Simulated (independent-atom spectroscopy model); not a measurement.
Calculated for a thin film: kinematic factor at the mean atomic weight, Rutherford cross section in the laboratory frame with L'Ecuyer screening, area = atoms × cross section. Energy loss, isotope splitting and nuclear resonances are left out, resolution is ideal, and atoms about as light as the ion give no peak. Conditions: 1.5 MeV ⁴He ions, scattering angle 160°.

Question: Which composition gives this spectrum?

```tsv
energy (keV)	relative intensity
1310	79.6
1385	100.0
```

In this model the signal per atom, relative to the largest, is 0.398 for the peak at 1310, 1.00 for the peak at 1385.

A. InPt₃
B. In₂Pt
C. In₃Pt₄
D. In₅Pt₁₁

Answer: B. Assignments: 1310 In, 1385 Pt. Intensity over signal per atom gives In 79.6/0.398 ≈ 200, Pt 100.0/1.00 ≈ 100, in the ratio 2 : 1.
